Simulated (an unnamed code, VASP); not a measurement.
**H4CN2O: VASP beside the unnamed code**

```
H C N O
1.0
     5.57800    0.00000    0.00000
     0.00000    5.57800    0.00000
     0.00000    0.00000    4.68600
H C N O
8 2 4 2
Direct
  0.25470 0.75470 0.28520
  0.75470 0.74530 0.71480
  0.74530 0.24530 0.28520
  0.24530 0.25470 0.71480
  0.14270 0.64270 0.96490
  0.64270 0.85730 0.03510
  0.85730 0.35730 0.96490
  0.35730 0.14270 0.03510
  0.00000 0.50000 0.32825
  0.50000 0.00000 0.67175
  0.14477 0.64477 0.17852
  0.64477 0.85523 0.82148
  0.85523 0.35523 0.17852
  0.35523 0.14477 0.82148
  0.00000 0.50000 0.59624
  0.50000 0.00000 0.40376
```

Alike in both runs: task electric field gradients; functional PBE; k mesh 4 × 4 × 5; occupations fermi-dirac, width 0.02 eV; no spin polarisation.

```csv
,VASP,unnamed code
version,VASP 6.6.1,unnamed code
potentials or method,"VASP PAW PBE potentials, release 64 (H, C, N, O)","plane-wave PAW, scalar-relativistic"
plane-wave cutoff (eV),520,420
valence electrons in the cell,48,48
```

The unnamed code gave:

| Quantity | Value |
| --- | --- |
| gap on the k mesh at the Fermi level (eV) | 5.18 |
| pressure (GPa) | 5.4 |
| largest component of the traceless stress (GPa) | 2.66 |
| rms of the force components (eV/Å) | 0.394 |
| Vzz of the field gradient on the site that differs most (V/Å²) | 24.8 |

**Question.** Estimate VASP's values.

**Answer.** gap on the k mesh at the Fermi level (eV): 5.18; pressure (GPa): 5.5; largest component of the traceless stress (GPa): 3.25; rms of the force components (eV/Å): 0.440; Vzz of the field gradient on the site that differs most (V/Å²): 34.9.

Atom by atom the forces differ by 0.098 eV/Å (rms over components).

Caveats: the standard files for N, O and F lose accuracy on very short bonds; an odd mesh through Γ misses points on the zone boundary, where band edges often lie; forces of over 1 eV/Å show positions far from the minimum, so gaps and moduli don't describe the material at rest. Expect the measured gap to be larger: semilocal functionals such as PBE lack the derivative discontinuity.

How long it took:

- unnamed code: 12 s of wall time on 1 thread (processor not recorded), started by `dft run input.yaml --threads 1 --pin off --max-ram 2560MiB --backend cpu --events-out ev --progress --plain --runs-dir out`.

Each run was timed once on a host shared with other jobs, which can slow it. A time includes anything else that the run computed. The unnamed code was a development build.
